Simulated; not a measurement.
## SnO: the effect of target pressure

SnO:

```xyz
4
Lattice="3.8137 0.0000 0.0000 0.0000 3.8137 0.0000 0.0000 0.0000 4.8869" Properties=species:S:1:pos:R:3 pbc="T T T"
Sn    1.9068    0.0000    3.7367
Sn    0.0000    1.9068    1.1503
O     0.0000    0.0000    0.0000
O     1.9068    1.9068    0.0000
```

The cell is a database's computed one.

Alike in all runs:

```yaml
Program: an electronic-structure code
Task: relaxation of cell and atoms
Functional: PBEsol
Potentials_or_basis: built-in PAW
Cutoff: "420 eV (not typed: the program's choice for these potentials)"
k_mesh: 7 × 7 × 6
Occupations: fermi-dirac, width 0.05 eV
Spin: no spin polarisation
```

Each run relaxes the cell or the atoms first.

| target pressure | relaxed volume (Å³/atom) |
| --- | --- |
| 0 GPa | 17.21 |
| 2 GPa | 16.33 |
| 5 GPa | 15.54 |
| 10 GPa | 14.59 |
| 20 GPa | ? |
| 30 GPa | 12.70 |

Q: What does the run with target pressure 20 GPa give?

A: Relaxed volume 13.45 Å³/atom.

Worked out: In Murnaghan's law V^(-B') rises as a straight line in P. The other rows fit best with B' = 5.8, V0 = 17.18 Å³/atom and B0 = 37 GPa, which gives 13.43 Å³/atom at 20 GPa, against the run's 13.45.

Caveats: the plane-wave basis is chosen anew once the cell has moved, so the energies of steps on either side of that aren't comparable; the PAW data sets come from PBE, with cores solved anew for the run's functional, which leaves a small shift of forces and pressure; the volume moved by over 15 % (some runs).

Timing: 6 timed runs behind this (PBEsol cell relaxation; inputs of 4 atoms) took 14 to 17 s of wall time each (median 16 s), on 2 threads of AMD EPYC 7R43 (Zen 3). Launch command: `dft run input.yaml --threads 2 --pin off --max-ram 5632MiB --backend cpu --events-out ev --progress --plain --runs-dir out`. The hosts were shared with other jobs. The program was a development build.
